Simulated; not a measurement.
# LaCu2: molecular dynamics by PAW and LAPW

How do the atoms of LaCu2 move (20 steps of 1.5 fs at constant energy, with velocities drawn for 500 K), by PAW and LAPW? Both runs start alike, so that frozen cores can be judged against all electrons.

All numbers below are computed with an electronic-structure code (DFT r²SCAN, scalar-relativistic).

## 1. Starting point

The cell holds 3 atoms (Cu2La): a = 4.345 Å, b = 4.345 Å, c = 3.819 Å, α = 90.00°, β = 90.00°, γ = 120.00°.

Coordinates:

```xyz
3
Lattice="4.3450 0.0000 0.0000 -2.1725 3.7629 0.0000 0.0000 0.0000 3.8190" Properties=species:S:1:pos:R:3 pbc="T T T"
La    0.0000    0.0000    0.0000
Cu    0.0000    2.5086    1.9095
Cu    2.1725    1.2543    1.9095
```

The geometry is a database entry used as it stands. It may stem from high pressure or temperature, or be incomplete, so it serves as a test cell.

## 2. PAW on the default files

input.yaml reads:

```yaml
crystal:
  lattice:
    - [4.345, 0.0, 0.0]
    - [-2.1725, 3.7628803794, 0.0]
    - [0.0, 0.0, 3.819]
  atoms:
    - { symbol: La, position: [0.0, 0.0, 0.0] }
    - { symbol: Cu, position: [0.3333333333, 0.6666666667, 0.5] }
    - { symbol: Cu, position: [0.6666666667, 0.3333333333, 0.5] }
kpoints:
  mp_grid: { grid: [5, 5, 5] }
scf:
  occupations: { method: fermi_dirac, width: 0.08 }
hamiltonian:
  xc: r2scan
  pseudopotentials: { kind: paw }
output:
  forces: true
  stress: true
md:
  timestep: 1.5
  n_steps: 20
  ensemble: nve
  temperature: 500
  initial_velocities: maxwell_boltzmann
  seed: 815676
```

Started as:

```console
$ dft run input.yaml --threads 2 --pin off --max-ram 6144MiB --backend cpu --events-out ev --progress --plain --runs-dir out
```

The program printed, shortened:

```text
Warning: md: disabling space-group detection — thermal motion breaks the input geometry's symmetry, so no spatial operation reduces the k-mesh or symmetrises the density; time reversal is kept, so that k and −k are solved as one point where they differ and the mesh holds both, and exact [...]
Warning: output.stress: scf.convergence.dr2_threshold = 3e-9 eV (the default of an md: trajectory) is looser than the 3e-10 eV advised for a printed stress (1e-10 eV for each atom of the cell: 3). What an SCF threshold leaves in a stress goes as its square root, and in the free energy as [...]
Pseudopotentials: kind: paw
Pseudopotential: La, paw, valence charge 11, recommended cutoff 500 eV (meta_gga)
Pseudopotential: Cu, paw, valence charge 19, recommended cutoff 500 eV (meta_gga)
Functional definition: r2SCAN
[...]
Crystal: 3 atoms, lattice volume = 62.440 Å³
Basis set: ecut = 500 eV, 1591 PW (Γ), exchange–correlation on 128×128×120 points (64 copies of the dense FFT grid, shifted against one another)
Bands: 30, of which v1, the nominal top of the filled ones, is band 25 counted from 1 (24 counted from 0)
Symmetry: 1 space group operations
k-points: 63 of 125 (time reversal used)
[...]
SCF iter   1: F=—  HF=-19527.796059 eV  |F-HF|=—  |Δ(HF+E_count)|=         —  Δρ=3.24e-2  dr2=5.21e-1  dr2_τ=6.43e-3  ethr=1.77e-3  ⟨swp⟩=4.6  Hψ=6446  notcnv=0
[...]
md step     0: t =     0.00 fs  T =   500.0 K  F+E_penalty+E_count = -19527.77634659 eV  E_kin = 0.129260 eV  conserved = -19527.64708659 eV  P_inst = -0.6981 GPa  (12 SCF iters)
[...]
md step     4: t =     6.00 fs  T =   485.3 K  F+E_penalty+E_count = -19527.77255381 eV  E_kin = 0.125466 eV  conserved = -19527.64708749 eV  P_inst = -0.6706 GPa  (9 SCF iters)
[...]
md step     5: t =     7.50 fs  T =   477.1 K  F+E_penalty+E_count = -19527.77042918 eV  E_kin = 0.123342 eV  conserved = -19527.64708706 eV  P_inst = -0.6554 GPa  (3 SCF iters)
SCF iter   1: F=—  HF=-19527.767850 eV  |F-HF|=—  |Δ(HF+E_count)|=         —  Δρ=1.85e-5  dr2=7.52e-8  dr2_τ=3.48e-7  ethr=2.14e-9  ⟨swp⟩=2.6  Hψ=4826  notcnv=0
[...]
```

## 3. More of the same log: 20 steps of 1.5 fs from 500 K

Output, continued, shortened:

```text
SCF iter   2: F=—  HF=-19527.767850 eV  |F-HF|=—  |Δ(HF+E_count)|=   3.86e-7  Δρ=6.68e-6  dr2=2.93e-8  dr2_τ=2.26e-10  ethr=1.53e-10  ⟨swp⟩=2.0  Hψ=3969  notcnv=0
[...]
md step     6: t =     9.00 fs  T =   467.1 K  F+E_penalty+E_count = -19527.76785050 eV  E_kin = 0.120764 eV  conserved = -19527.64708618 eV  P_inst = -0.6369 GPa  (4 SCF iters)
[...]
md step     9: t =    13.50 fs  T =   427.4 K  F+E_penalty+E_count = -19527.75757122 eV  E_kin = 0.110489 eV  conserved = -19527.64708225 eV  P_inst = -0.5641 GPa  (2 SCF iters)
[...]
md step    12: t =    18.00 fs  T =   375.1 K  F+E_penalty+E_count = -19527.74404872 eV  E_kin = 0.096973 eV  conserved = -19527.64707546 eV  P_inst = -0.4698 GPa  (4 SCF iters)
[...]
md step    15: t =    22.50 fs  T =   314.3 K  F+E_penalty+E_count = -19527.72831424 eV  E_kin = 0.081248 eV  conserved = -19527.64706640 eV  P_inst = -0.3624 GPa  (2 SCF iters)
[...]
SCF iter   2: F=-19527.700878 eV  HF=-19527.700878 eV  |F-HF|=1.35e-9  |Δ(HF+E_count)|=  9.46e-11  Δρ=1.67e-6  dr2=1.10e-9  dr2_τ=7.78e-12  ethr=2.09e-12  ⟨swp⟩=4.0  Hψ=6772  notcnv=0
[...]
SCF converged after 2 iterations
Free energy (F): -19527.700878 eV
[...]
E sigma→0 (E₀):  -19527.685717 eV
Entropy (-TS):   -0.030321 eV (-10.107 meV/atom)
Fermi energy:    12.876662 eV
[...]
--- Forces (eV/Å), atoms counted from 1 ---
  atom   1  La     0.05405962    -0.31121721    -0.20969999
  atom   2  Cu     0.00729824    -0.54171214     0.02264036
  atom   3  Cu    -0.06135759     0.85292921     0.18705775
[...]
--- Stress (GPa, compression-positive) ---
       -1.360572       0.050915      -0.019553
        0.050915       0.645297       0.019696
       -0.019553       0.019696      -0.242218
  P = ⅓ Tr σ = -0.3192 GPa (-3.192 kbar)
--- MD trajectory: 20 steps, t = 0.0 → 30.0 fs ---
  final state: T = 208.2 K   F+E_penalty+E_count = -19527.70087771 eV   E_kin = 0.053829 eV
  conserved energy: peak-to-peak 3.837e-5 eV (1.279e-5 eV/atom) over 30.0 fs
```

It took 100 s on 2 threads of Intel Xeon 6975P-C (Granite Rapids), shared host.

## 4. The trajectory

The trajectory, every 2 steps (energies from step 0); msd is the mean square displacement from the start, the centre of mass held:

```
time (fs)  T (K)  potential energy change (meV/atom)  total energy change (meV/atom)  pressure (GPa)  msd Cu (Å²)  msd La (Å²)
      0.0    500                                 0.0                            0.00            -0.7        0.000        0.000
      3.0    496                                 0.3                            0.00            -0.7        0.000        0.000
      6.0    485                                 1.3                            0.00            -0.7        0.001        0.000
      9.0    467                                 2.8                            0.00            -0.6        0.001        0.000
     12.0    442                                 5.0                            0.00            -0.6        0.002        0.001
     15.0    411                                 7.7                            0.00            -0.5        0.003        0.001
     18.0    375                                10.8                            0.00            -0.5        0.005        0.001
     21.0    335                                14.2                            0.01            -0.4        0.006        0.002
     24.0    293                                17.8                            0.01            -0.3        0.007        0.002
     27.0    250                                21.5                            0.01            -0.3        0.009        0.002
     30.0    208                                25.2                            0.01            -0.2        0.010        0.003
```

time (fs), T (K) and a bar:
```
      0.0        500 ##############################
      1.5        499 ##############################
      3.0        496 ##############################
      4.5        492 #############################
      6.0        485 ############################
      7.5        477 ############################
      9.0        467 ###########################
     10.5        455 #########################
     12.0        442 ########################
     13.5        427 #######################
     15.0        411 #####################
     16.5        394 ###################
     18.0        375 #################
     19.5        356 ###############
     21.0        335 #############
     22.5        314 ###########
     24.0        293 #########
     25.5        271 #######
     27.0        250 ####
     28.5        229 ##
     30.0        208
```

## 5. Positions and forces

Positions (Å) and forces (eV/Å):

```xyz
3
Lattice="4.345 0.000 0.000 -2.172 3.763 0.000 0.000 0.000 3.819" Properties=species:S:1:pos:R:3:forces:R:3 pbc="T T T" time_fs=3.0 T=496 dE=0.0009
La   -0.001    0.005    0.003    0.005   -0.037   -0.022
Cu    0.000    2.513    1.909    0.003   -0.050    0.002
Cu    2.174    1.239    1.904   -0.008    0.087    0.020
3
Lattice="4.345 0.000 0.000 -2.172 3.763 0.000 0.000 0.000 3.819" Properties=species:S:1:pos:R:3:forces:R:3 pbc="T T T" time_fs=7.5 T=477 dE=0.0059
La   -0.002    0.013    0.007    0.013   -0.090   -0.055
Cu    0.000    2.519    1.908    0.006   -0.132    0.004
Cu    2.176    1.217    1.896   -0.019    0.222    0.050
3
Lattice="4.345 0.000 0.000 -2.172 3.763 0.000 0.000 0.000 3.819" Properties=species:S:1:pos:R:3:forces:R:3 pbc="T T T" time_fs=12.0 T=442 dE=0.0149
La   -0.003    0.020    0.011    0.021   -0.140   -0.087
Cu    0.000    2.524    1.907    0.008   -0.219    0.007
Cu    2.179    1.195    1.888   -0.030    0.359    0.080
3
Lattice="4.345 0.000 0.000 -2.172 3.763 0.000 0.000 0.000 3.819" Properties=species:S:1:pos:R:3:forces:R:3 pbc="T T T" time_fs=15.0 T=411 dE=0.0230
La   -0.003    0.025    0.014    0.027   -0.172   -0.109
Cu    0.000    2.528    1.906    0.009   -0.278    0.009
Cu    2.180    1.181    1.883   -0.036    0.450    0.099
3
Lattice="4.345 0.000 0.000 -2.172 3.763 0.000 0.000 0.000 3.819" Properties=species:S:1:pos:R:3:forces:R:3 pbc="T T T" time_fs=18.0 T=375 dE=0.0323
La   -0.004    0.029    0.016    0.032   -0.203   -0.130
Cu   -0.001    2.531    1.906    0.009   -0.337    0.012
Cu    2.182    1.168    1.878   -0.042    0.540    0.118
3
Lattice="4.345 0.000 0.000 -2.172 3.763 0.000 0.000 0.000 3.819" Properties=species:S:1:pos:R:3:forces:R:3 pbc="T T T" time_fs=22.5 T=314 dE=0.0480
La   -0.005    0.036    0.020    0.041   -0.246   -0.161
Cu   -0.001    2.534    1.905    0.009   -0.423    0.016
Cu    2.184    1.149    1.870   -0.050    0.668    0.145
3
Lattice="4.345 0.000 0.000 -2.172 3.763 0.000 0.000 0.000 3.819" Properties=species:S:1:pos:R:3:forces:R:3 pbc="T T T" time_fs=27.0 T=250 dE=0.0646
La   -0.006    0.043    0.024    0.049   -0.286   -0.191
Cu   -0.001    2.537    1.904    0.008   -0.499    0.020
Cu    2.185    1.133    1.864   -0.057    0.785    0.171
3
Lattice="4.345 0.000 0.000 -2.172 3.763 0.000 0.000 0.000 3.819" Properties=species:S:1:pos:R:3:forces:R:3 pbc="T T T" time_fs=30.0 T=208 dE=0.0755
La   -0.006    0.047    0.026    0.054   -0.311   -0.210
Cu   -0.001    2.537    1.903    0.007   -0.542    0.023
Cu    2.187    1.123    1.859   -0.061    0.853    0.187
```

## 6. Full-potential LAPW

input.yaml: that of step 2 with these lines changed.

```diff
@@ -15,3 +15,3 @@
   xc: r2scan
-  pseudopotentials: { kind: paw }
+  pseudopotentials: { kind: all_electron, lapw: { basis_error: 0.001 } }
 output:
```

Started as:

```console
$ dft run input.yaml --threads 2 --pin off --max-ram 6144MiB --backend cpu --events-out ev --progress --plain --runs-dir out
```

The program printed, shortened:

```text
Warning: md: disabling space-group detection — thermal motion breaks the input geometry's symmetry, so no spatial operation reduces the k-mesh or symmetrises the density; time reversal is kept, so that k and −k are solved as one point where they differ and the mesh holds both, and exact [...]
LAPW: plane waves up to 9.314 Å⁻¹, error target 1.0e-3 eV per atom; small_component_spin mean_spin; Cu in spheres of 1.217 Å, 19 of its electrons in bands, Dirac shells []; La in spheres of 1.217 Å, 29 of its electrons in bands, Dirac shells []
[...]
Pseudopotentials: kind: all_electron
Pseudopotential: La, LAPW, valence charge 29, Koelling and Harmon's equation, gaussian nucleus
Pseudopotential: Cu, LAPW, valence charge 19, Koelling and Harmon's equation, gaussian nucleus
Functional definition: r2SCAN
[...]
Crystal: 3 atoms, lattice volume = 62.440 Å³
Basis set: ecut = 330.5442319213272 eV, 851 PW (Γ), exchange–correlation at level 3
Bands: 41, of which v1, the nominal top of the filled ones, is band 34 counted from 1 (33 counted from 0)
Symmetry: 1 space group operations
k-points: 63 of 125 (time reversal used)
[...]
SCF iter   1: F=—  HF=-321222.909149 eV  |F-HF|=—  |Δ(HF+E_count)|=         —  Δρ=5.54e-2  dr2=3.07e0  dr2_τ=1.59e1  ethr=4.57e-3  ⟨swp⟩=2.0  Hψ=16926  notcnv=0
[...]
the basis was enlarged: its passes take 131.2 KiB over the memory plan, 2 of 2 planned eigensolver slots
[...]
md step     0: t =     0.00 fs  T =   500.0 K  F+E_penalty+E_count = -321221.16957458 eV  E_kin = 0.129260 eV  conserved = -321221.04031458 eV  P_inst = -0.6701 GPa  (16 SCF iters)
[...]
md step     6: t =     9.00 fs  T =   467.1 K  F+E_penalty+E_count = -321221.16107970 eV  E_kin = 0.120766 eV  conserved = -321221.04031346 eV  P_inst = -0.6092 GPa  (4 SCF iters)
md step     7: t =    10.50 fs  T =   455.5 K  F+E_penalty+E_count = -321221.15806339 eV  E_kin = 0.117751 eV  conserved = -321221.04031248 eV  P_inst = -0.5878 GPa  (2 SCF iters)
```

## 7. The log goes on: 20 steps of 1.5 fs from 500 K, LAPW in place of PAW files

The log, continued, shortened:

```text
md step     8: t =    12.00 fs  T =   442.2 K  F+E_penalty+E_count = -321221.15462937 eV  E_kin = 0.114318 eV  conserved = -321221.04031128 eV  P_inst = -0.5635 GPa  (2 SCF iters)
[...]
md step    11: t =    16.50 fs  T =   393.7 K  F+E_penalty+E_count = -321221.14201533 eV  E_kin = 0.101790 eV  conserved = -321221.04030536 eV  P_inst = -0.4755 GPa  (9 SCF iters)
[...]
md step    14: t =    21.00 fs  T =   335.3 K  F+E_penalty+E_count = -321221.12688693 eV  E_kin = 0.086670 eV  conserved = -321221.04029711 eV  P_inst = -0.3716 GPa  (3 SCF iters)
[...]
md step    17: t =    25.50 fs  T =   271.5 K  F+E_penalty+E_count = -321221.11040307 eV  E_kin = 0.070196 eV  conserved = -321221.04028703 eV  P_inst = -0.2611 GPa  (2 SCF iters)
[...]
NSCF: frozen V_eff on 63 k-points
[...]
SCF converged after 2 iterations
Free energy (F): -321221.093970 eV
[...]
E sigma→0 (E₀):  -321221.078890 eV
Entropy (-TS):   -0.030161 eV (-10.054 meV/atom)
Fermi energy:    14.608094 eV
[...]
--- Forces (eV/Å), atoms counted from 1 ---
  atom   1  La     0.05412311    -0.31172657    -0.21015605
  atom   2  Cu     0.00724097    -0.54037388     0.02277184
  atom   3  Cu    -0.06136375     0.85209876     0.18738298
[...]
--- Stress (GPa, compression-positive) ---
       -1.334149       0.050444      -0.019516
        0.050444       0.665328       0.020097
       -0.019516       0.020097      -0.207321
  P = ⅓ Tr σ = -0.2920 GPa (-2.920 kbar)
--- Band table (eV; the first three rows and the last of 63) ---
[...]
--- MD trajectory: 20 steps, t = 0.0 → 30.0 fs ---
  final state: T = 208.2 K   F+E_penalty+E_count = -321221.09397044 eV   E_kin = 0.053835 eV
  conserved energy: peak-to-peak 3.871e-5 eV (1.290e-5 eV/atom) over 30.0 fs
```

It took 7.4 min on 2 threads of Intel Xeon 6975P-C (Granite Rapids), shared host.

## 8. The trajectory

One step in 2; energies are changes from step 0; msd is the mean square displacement from the start, the centre of mass held:

```
time (fs)  T (K)  potential energy change (meV/atom)  total energy change (meV/atom)  pressure (GPa)  msd Cu (Å²)  msd La (Å²)
      0.0    500                                 0.0                            0.00            -0.7        0.000        0.000
      3.0    496                                 0.3                            0.00            -0.7        0.000        0.000
      6.0    485                                 1.3                            0.00            -0.6        0.001        0.000
      9.0    467                                 2.8                            0.00            -0.6        0.001        0.000
     12.0    442                                 5.0                            0.00            -0.6        0.002        0.001
     15.0    411                                 7.7                            0.00            -0.5        0.003        0.001
     18.0    375                                10.8                            0.00            -0.4        0.005        0.001
     21.0    335                                14.2                            0.01            -0.4        0.006        0.002
     24.0    293                                17.9                            0.01            -0.3        0.007        0.002
     27.0    250                                21.6                            0.01            -0.2        0.009        0.002
     30.0    208                                25.2                            0.01            -0.2        0.010        0.003
```

time (fs), T (K) and a bar:
```
      0.0        500 ##############################
      1.5        499 ##############################
      3.0        496 ##############################
      4.5        492 #############################
      6.0        485 ############################
      7.5        477 ############################
      9.0        467 ###########################
     10.5        455 #########################
     12.0        442 ########################
     13.5        427 #######################
     15.0        411 #####################
     16.5        394 ###################
     18.0        375 #################
     19.5        356 ###############
     21.0        335 #############
     22.5        314 ###########
     24.0        293 #########
     25.5        272 #######
     27.0        250 ####
     28.5        229 ##
     30.0        208
```

## 9. Summary of results

```
                                   quantity                                    value
                                PAW: length                       20 steps of 1.5 fs
      PAW: temperature, first and last step                            500 and 208 K
              PAW: temperature, second half            mean 312 K, from 208 to 411 K
         PAW: potential energy, second half  +16 meV/atom from this run's first step
    PAW: largest change of the total energy                            0.01 meV/atom
 PAW: mean square displacement, second half                    Cu 0.007, La 0.002 Å²
                               LAPW: length                       20 steps of 1.5 fs
     LAPW: temperature, first and last step                            500 and 208 K
             LAPW: temperature, second half            mean 312 K, from 208 to 411 K
        LAPW: potential energy, second half  +16 meV/atom from this run's first step
   LAPW: largest change of the total energy                            0.01 meV/atom
LAPW: mean square displacement, second half                    Cu 0.007, La 0.002 Å²
```

**Reading.** The temperature starts at 500 K and averages 312 K in the second half, where it still falls, from 411 to 208 K. The total energy strays from its start by at most 0.01 meV/atom, under 0.1 % of the mean kinetic energy, so a step of 1.5 fs is short enough over this time. No atom gets farther than 0.14 Å from its start, with the drift of the whole removed, against a typical distance of 2.5 Å between sites at the start. From the same start the temperatures of the two runs stay within 0.1 K of each other. Averages from a run of 30 fs with 3 atoms are rough. The price, with the outputs that each input asks for: 7.4 min for LAPW against 100 s for PAW, about 4 to one.
